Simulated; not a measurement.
A 3-atom cell of K₂Se (Fm-3m) from a materials database (r2SCAN geometry), in the program:

```xyz
3
Lattice="0.0000 3.8405 3.8405 3.8405 0.0000 3.8405 3.8405 3.8405 0.0000" Properties=species:S:1:pos:R:3 pbc="T T T"
K     1.9202    1.9202    1.9202
K     5.7607    5.7607    5.7607
Se    0.0000    0.0000    0.0000
```

G0W0@r2SCAN with 839 empty bands, a screening cutoff of 220 eV and a 4×4×4 mesh (PAW, contour deformation) gives 3.951 eV over the mesh points, from an r2SCAN gap of 2.544 eV; it sums over 856 bands with 869 plane waves in the screening and a wave cutoff of 500 eV. G0W0 values are finite-basis, finite-mesh values. Spin-unpolarised throughout; all numbers are computed.

(1) Estimate the gap with starting point PBE0, with them a wave cutoff of 420 eV.

(2) Estimate the gap with potentials of the kind norm-conserving, with them a wave cutoff of 1240 eV.

(3) Another run gave a Kohn-Sham gap of 2.544 eV and a G0W0 gap of 3.864 eV, summing over 355 bands with 331 plane waves in the screening and a wave cutoff of 500 eV. What was changed?

(4) Estimate the gap with starting point PBE, with them a wave cutoff of 420 eV.

Answers

(1) 4.511 eV (+0.560 eV), from a Kohn-Sham gap of 3.687 eV.

(2) 3.950 eV (-0.001 eV), from a Kohn-Sham gap of 2.548 eV.

(3) Empty bands 338, screening cutoff 120 eV. The counts of bands and plane waves show that both rose or fell; the cutoff follows only within a few eV.

(4) 3.721 eV (-0.230 eV), from a Kohn-Sham gap of 2.148 eV.

Spin-orbit coupling is left out.

Time and hardware: 5 timed runs behind this (inputs of 3 atoms) took 7.7 to 64 s of wall time each (median 17 s), on one NVIDIA H100 GPU, with 2 threads of AMD EPYC 7R13 (Zen 3). The hosts were shared, and the program was a development build.
